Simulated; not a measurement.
All numbers below come from DFT PBE+D3(BJ), scalar-relativistic, plane waves, PAW. All cells share a 420 eV cutoff and Γ-centred k meshes spaced at most about 0.3 Å⁻¹ (2π included). No spin polarisation.

These are static total energies at zero pressure.

Compare these two cells of GeSe, each relaxed at this level.

A.

```
CELL_PARAMETERS angstrom
10.96239 0.00000 0.00000
0.00000 3.87674 0.00000
0.00000 0.00000 4.42881
ATOMIC_POSITIONS crystal
Ge 0.37676 0.75000 0.61418
Ge 0.12324 0.25000 0.11418
Ge 0.87675 0.75000 0.88582
Ge 0.62325 0.25000 0.38582
Se 0.14537 0.75000 0.50219
Se 0.35463 0.25000 0.00219
Se 0.64537 0.75000 0.99781
Se 0.85463 0.25000 0.49781
```

B.

```
CELL_PARAMETERS angstrom
0.00000 2.79251 2.79251
2.79251 0.00000 2.79251
2.79251 2.79251 0.00000
ATOMIC_POSITIONS crystal
Ge 0.00000 0.00000 0.00000
Se 0.50000 0.50000 0.50000
```

**Question.** Which would you expect to be lower, and how large is the difference?

**Answer.** A is lower, by 22 meV/atom. A has the GeS type, space group Pnma (No. 62), 23.5 Å³/atom and a gap of 0.73 eV on its mesh; B has the rock salt type, space group Fm-3m (No. 225), 21.8 Å³/atom and a gap of 0.19 eV. Counting Se atoms around Ge (those within 1.25 times the shortest such distance or 1.15 times the sum of covalent radii, 1.27 where that leaves under three), A has Ge 3 and B has Ge 6. In A, Ge is surrounded by 3 Se at 2.58–2.60 Å; Se is surrounded by 3 Ge at 2.58–2.60 Å. In B, Ge has 6 Se at 2.79 Å; around Se lie 6 Ge at 2.79 Å. Origin: A, reached from a cell as deposited in COD, among other starts; B, reached from a Materials Project cell.

Kohn–Sham gaps at this level usually fall short of measured ones.
